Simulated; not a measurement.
EuNiGe3:

```xyz
5
Lattice="-2.1658 2.1658 4.9065 2.1658 -2.1658 4.9065 2.1658 2.1658 -4.9065" Properties=species:S:1:pos:R:3 pbc="T T T"
Eu    0.0000    0.0000    0.0160
Ge    0.0000    0.0000    5.7228
Ge    0.0000    2.1658    2.4275
Ge    2.1658    0.0000    2.4275
Ni    0.0000    0.0000    3.3947
```

The cell is a database's computed one.

Base run:

| Quantity | Value |
| --- | --- |
| Program | unnamed code |
| Functional | PBE |
| Potentials or basis | built-in PAW |
| Cutoff | 420 eV (not typed: the program's choice for these potentials) |
| k mesh | 15 × 15 × 15 |
| Occupations | fermi-dirac, width 0.05 eV |
| Spin | collinear spin, ferromagnetic start |
| Starting moments | [7.0, 0.0, 0.0, 0.0, 1.0] μB |

Its results: band gap on the k mesh none (metal or under the smearing width); pressure 1.8 GPa; net moment 6.73 μB per cell; site moments Eu +6.68; Ge -0.01, -0.02; Ni -0.03 μB; largest force 0.108 eV/Å.

Problem. The run is repeated on the same cell with these changes: cutoff from 420 eV (not typed: the program's choice for these potentials) to 250 eV; k mesh from 15 × 15 × 15 to 9 × 9 × 9. What comes out?

Solution. Band gap on the k mesh none (metal or under the smearing width); pressure 2.8 GPa; net moment 6.82 μB per cell; site moments Eu +6.74; Ge -0.01; Ni -0.02 μB; largest force 0.090 eV/Å.

Caveats: spin-orbit coupling is left out, which moves the levels of the heavy elements; without U or exact exchange the f levels are misplaced, which can close gaps and shift moments and volumes; the pressure holds a Pulay correction of +90.5 GPa for the finite cutoff (some runs); the cutoff lies under the one recommended for these potentials (some runs).

Of two timed runs behind this (PBE single point; inputs of 5 atoms), the shorter took 1.8 min of wall time and the longer 13 min, on 2 threads of AMD EPYC (Zen 3). Launch command: `dft run input.yaml --threads 2 --pin off --max-ram 5120MiB --backend cpu --events-out ev --progress --plain --runs-dir out`. The hosts were shared, so the times are rough. The program was a development build.
